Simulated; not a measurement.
## SCF settings and convergence: Ni

The cell (1 atom) is Ni as an experimental structure (space group Fm-3m). Source: COD entry 9011603; it may be a high-temperature, high-pressure or metastable form.

```
Ni
1.0
     0.00000    1.74950    1.74950
     1.74950    0.00000    1.74950
     1.74950    1.74950    0.00000
Ni
1
Direct
  0.00000 0.00000 0.00000
```

Atoms are numbered from 1 in the order listed.

Method: DFT, PBE, PAW, plane waves, scalar-relativistic.

```yaml
plane_wave_cutoff: 420 eV
k_point_mesh: 14×14×14 (Γ-centred)
occupations: Gaussian smearing, 0.05 eV
valence_electrons: 18
spin: collinear, starting moments Ni1 2.00 μB
```

Moments by site are taken inside atomic spheres; the rest lies between them.

The starting density is a sum of atomic densities. β is the mixing step of the charge; the magnetisation has a step of its own, which the program sets unless it is named.

A small moment in a metal is sensitive to the mesh and the smearing. With one magnetic atom in the cell its copies can only be parallel; orders in a larger cell may lie lower. Only one magnetic start was run, with no search, so the state need not be the lowest.

The run was started with:
```sh
dft run input.yaml --threads 2 --pin off --max-ram 5120MiB --backend cpu --events-out ev --progress --plain --runs-dir out
```

Machine: 2 threads of Intel(R) Xeon(R) Platinum 8375C CPU @ 2.90GHz (Ice Lake) (shared host).

One run per row. The search for lower states is off throughout, and rows that name a mixer don't switch to direct minimisation unless they say so. “A, then B” is a new run with the settings A changed by B. Counts include iterations that the program adds to test a close or to solve more bands, and some failed runs stop two short of their limit.

| settings | iteration limit | outcome | wall time (s) | result against the default run |
| --- | --- | --- | --- | --- |
| default SCF settings | default | converged in 11 iterations | 1.4 | reference |
| Anderson, β 3.0, history 8 | 100 | input refused | 0.02 | invalid value for `scf.mixing.beta`: must be finite and in (0, 1]; got 3 |
| Anderson, β 3.0, history 8, then β lowered to 0.75 | 100 | converged in 18 iterations | 1.7 | the same free energy |
| cold smearing, width 0.3 eV | 100 | converged in 9 iterations | 1.2 | free energy shifted by -3.7 meV/atom, zero-width estimate shifted by -5.0 meV/atom, pressure 3.5 GPa against 3.2, moments Ni1 0.69 μB against Ni1 0.63 |
| Broyden, β 1.0, history 3, no preconditioner | 100 | converged in 31 iterations | 3 | the same free energy |
| Broyden, β 1.5, history 8 | 100 | input refused | 0.02 | invalid value for `scf.mixing.beta`: must be finite and in (0, 1]; got 1.5 |
| Broyden, β 1.5, history 8, then β lowered to 0.375 | 100 | converged in 19 iterations | 1.8 | the same free energy |
| Anderson, β 1.2, history 8 | 100 | input refused | 0.02 | invalid value for `scf.mixing.beta`: must be finite and in (0, 1]; got 1.2 |
| Anderson, β 1.2, history 8, then β lowered to 0.3 | 100 | converged in 27 iterations | 2.4 | the same free energy |
| MSR1 mixing, preconditioner none | 100 | converged in 11 iterations | 1.4 | the same free energy |
| Broyden, β 0.7, preconditioner Kerker scaled by the density of states | 100 | converged in 20 iterations | 1.9 | the same free energy |
| Broyden, β 0.7, history 2, no preconditioner | 100 | converged in 26 iterations | 2.5 | the same free energy |
| linear mixing, β 0.1, no preconditioner | 100 | not converged after 100 iterations | 5.2 | slow |
| Broyden, β 0.4, magnetisation mixing 1.6 | 100 | converged in 19 iterations | 1.9 | the same free energy |

With the default settings (MSR1 mixing, preconditioner none) the run converges, spin-polarised, site moments Ni1 0.63 μB, total 0.59 μB per cell, no gap on the k-mesh. At the default threshold and band count the same state takes 11 iterations at best (“default SCF settings”) and 31 at worst (“Broyden, β 1.0, history 3, no preconditioner”). 4 of 14 runs gave no result.
